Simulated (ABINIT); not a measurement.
SbPt:

```
CELL_PARAMETERS angstrom
4.12000 0.00000 0.00000
-2.06000 3.56802 0.00000
0.00000 0.00000 5.47000
ATOMIC_POSITIONS crystal
Pt 0.00000 0.00000 0.50000
Pt 0.00000 0.00000 0.00000
Sb 0.66667 0.33333 0.75000
Sb 0.33333 0.66667 0.25000
```

```yaml
Program: ABINIT 10.8.3 (patched build)
Task: single point
Functional: PBE
Potentials_or_basis: JTH PAW PBE v2.0
Cutoff: 435 eV
k_mesh: 8 × 8 × 5
Occupations: fermi-dirac, width 0.05 eV
Spin: no spin polarisation
```

On this cell: pressure 9.4 GPa; largest force under 0.003 eV/Å; band gap on the k mesh none (metal or under the smearing width).

The same run follows on a disturbed copy (atoms moved at random, drawn with an rms of 0.05 Å):

```xyz
4
Lattice="4.1200 0.0000 0.0000 -2.0600 3.5680 0.0000 0.0000 0.0000 5.4700" Properties=species:S:1:pos:R:3 pbc="T T T"
Pt   -0.0012    0.0146    2.7271
Pt   -0.0353   -0.0053   -0.0224
Sb    2.0347    1.1475    4.0898
Sb   -0.0157    2.3931    1.3359
```

Problem. What does the disturbed cell give?

Solution. The energy (extrapolated to zero smearing) moves by +3.5 meV/atom; pressure 9.5 GPa; largest force 0.402 eV/Å; band gap on the k mesh none (metal or under the smearing width).

Forces in eV/Å, atoms in the order of the input:
```
Pt  -0.079 -0.154 -0.252
Pt   0.048 -0.100  0.183
Sb   0.071  0.393 -0.051
Sb  -0.040 -0.138  0.121
```

Stress tensor (GPa, compression positive):
```
10.32  0.21  0.03
 0.21  8.39 -0.04
 0.03 -0.04  9.87
```

Of two timed runs behind this (PBE single point; inputs of 4 atoms), the shorter needed 1.8 min of wall time and the longer 10 min, on one thread of Arm Neoverse V1. Launch command: `abinit run.abi > log 2>&1`. The hosts were shared, so the times are rough.
